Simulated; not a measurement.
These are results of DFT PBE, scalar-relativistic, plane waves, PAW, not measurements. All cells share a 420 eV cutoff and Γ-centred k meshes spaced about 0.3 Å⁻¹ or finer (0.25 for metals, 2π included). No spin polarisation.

A search over trial structures of NbAs gave this relaxed cell.

```cif
data_structure
_symmetry_space_group_name_H-M 'I4_1md'
_symmetry_Int_Tables_number 109
_cell_length_a 3.4732
_cell_length_b 3.4732
_cell_length_c 11.7522
_cell_angle_alpha 90.000
_cell_angle_beta 90.000
_cell_angle_gamma 90.000
_cell_volume 141.77
loop_
_atom_site_label
_atom_site_type_symbol
_atom_site_symmetry_multiplicity
_atom_site_Wyckoff_symbol
_atom_site_fract_x
_atom_site_fract_y
_atom_site_fract_z
_atom_site_occupancy
Nb1 Nb 4 a 0.00000 0.00000 0.24890 1
As1 As 4 a 0.00000 0.50000 0.91710 1
```

Question: Is this structure dynamically stable?

Answer: As far as tested, yes. The phonons at Γ show no imaginary mode. (Phonon run: 14×14×14 k mesh, Gaussian smearing of 0.10 eV.) After random moves of the atoms it relaxes back. Other q points weren't tested. The optical modes at Γ run from 144 to 260 cm⁻¹. Nb is surrounded by 6 As at 2.63–2.64 Å; As is surrounded by 6 Nb at 2.63–2.64 Å. It has the structure into which a cell as deposited in COD relaxes.

Phonons of metals hang on the k mesh and the smearing.

Wall times, where recorded: PBE cell relaxation (2 runs, 4 atoms), 62 to 72 s each on one thread; PBE phonon run, 2.8 min on 3 threads. They ran on AMD EPYC 9R45 (Zen 5). Launch command of the longest: `dft run input.yaml --threads 3 --pin off --max-ram 7680MiB --backend cpu --events-out ev --progress --plain --runs-dir out`. Each time covers all that its run computed. The hosts were shared, and the program was a development build.
